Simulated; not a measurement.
Superlattices of relaxed bulk AlRu (Pm-3m, 13.18 Å³/atom, gap on the mesh 0.00 eV) and TiRu in the same structure; m/n counts planes of the exchanged element, first for AlRu. Cell and atoms are relaxed, and the formation energy counts from both relaxed end members.

These are results of DFT PBEsol, scalar-relativistic, plane waves, PAW, not measurements.

Settings: cutoff 420 eV, Γ-centred mesh 12×8×8 on the computed 4-atom cell, Gaussian smearing of 0.10 eV; no spin polarisation.

Start (1/1 along [110]):

```
CELL_PARAMETERS angstrom
3.01122 0.00000 0.00000
0.00000 4.25851 0.00000
0.00000 0.00000 4.25851
ATOMIC_POSITIONS crystal
Al 0.00000 0.00000 0.00000
Ti 0.00000 0.50000 0.50000
Ru 0.50000 0.50000 0.00000
Ru 0.50000 0.00000 0.50000
```

Problem. Relax it.

Solution. The free energy falls by 1 meV/atom.

* formation energy (meV/atom): -45.9
* volume (Å³/atom): 13.62
* gap on the mesh (eV): 0

Relaxed structure:
```
Al Ti Ru
1.0
     3.03541    0.00000    0.00000
     0.00000    4.23721    0.00000
     0.00000    0.00000    4.23721
Al Ti Ru
1 1 2
Direct
  0.00000 0.00000 0.00000
  0.00000 0.50000 0.50000
  0.50000 0.50000 0.00000
  0.50000 0.00000 0.50000
```

Small energy differences in metals hang on the k mesh (about 10 mJ/m² or 1 to 2 meV/atom on the mesh of the relaxation).

The run took 29 s on 2 threads of Arm Neoverse V1, on a shared host, peak memory 0.45 GiB.